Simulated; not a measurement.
# Hf2S: how settings move the results

The task here is to estimate one member of a computed series from the others.

Computed with an electronic-structure code (DFT PBEsol, scalar-relativistic, plane waves, PAW for the base; runs at other levels say so in their headings and inputs, unless a step's input says otherwise).

## The system as given

The structure is hexagonal, space group P6_3/mmc (No. 194). Conventional cell: a = 3.374 Å, b = 3.374 Å, c = 11.717 Å, α = 90.00°, β = 90.00°, γ = 120.00°. Hf (site symmetry 3m) is surrounded by 3 S at 2.62 Å. S (site symmetry -6m2) has 6 Hf at 2.62 Å as nearest neighbours.

Coordinates:

```
CELL_PARAMETERS angstrom
3.37427 0.00000 0.00000
-1.68714 2.92221 0.00000
0.00000 0.00000 11.71741
ATOMIC_POSITIONS crystal
Hf 0.66667 0.33333 0.89981
Hf 0.33333 0.66667 0.39981
Hf 0.66667 0.33333 0.60019
Hf 0.33333 0.66667 0.10019
S 0.00000 0.00000 0.75000
S 0.00000 0.00000 0.25000
```

Source of the structure: the Materials Project (structure only). It is taken as it stands there.

Set-up of the first run:

File input.yaml:

```yaml
crystal:
  lattice:
    - [3.3742737662, 0.0, 0.0]
    - [-1.6871368831, 2.9222068008, 0.0]
    - [0.0, 0.0, 11.71740703]
  atoms:
    - { symbol: Hf, position: [0.66666667, 0.33333333, 0.89981164] }
    - { symbol: Hf, position: [0.33333333, 0.66666667, 0.39981164] }
    - { symbol: Hf, position: [0.66666667, 0.33333333, 0.60018836] }
    - { symbol: Hf, position: [0.33333333, 0.66666667, 0.10018836] }
    - { symbol: S, position: [0.0, 0.0, 0.75] }
    - { symbol: S, position: [0.0, 0.0, 0.25] }
basis:
  ecutwfc: 420
kpoints:
  mp_grid: { grid: [6, 6, 2] }
hamiltonian:
  xc: pbesol
scf:
  occupations: { method: gaussian, width: 0.1 }
output:
  forces: true
  stress: true
  eigenvalues: true
```

Run with:

```
dft run input.yaml --threads 1 --pin off --max-ram 2560MiB --backend cpu --events-out ev --progress --plain --runs-dir out
```

Steps of the session up to this table: A first look at the start; The base run, for reference; Functional set to LDA; Functional: PBE; Functional set to r2SCAN.

One of the session's tables, all rows but one given; the rest of the session is left out.

It belongs to the step «The sweep of the functional side by side». 

| functional | largest force (eV/Å) |
| --- | --- |
| PBEsol | 0.195 |
| LDA | 0.170 |
| PBE | 0.086 |
| r2SCAN | ? |

**Question.** Estimate the row for r2SCAN.

**Answer.** largest force (eV/Å): 0.015. In the column «largest force (eV/Å)» it is the lowest.

Wall-clock times with 6 atoms in the input, where recorded: PBEsol single point (2 runs), 1.9 to 8 s each; PBE single point, 6.7 s; LDA single point, 7 s; r2SCAN single point, 20 s; PBEsol single point with spin-orbit coupling, 78 s. They ran on one thread of AMD EPYC 9R45 (Zen 5). Each time covers all that its run computed. The hosts were shared with other jobs. The program was a development build.
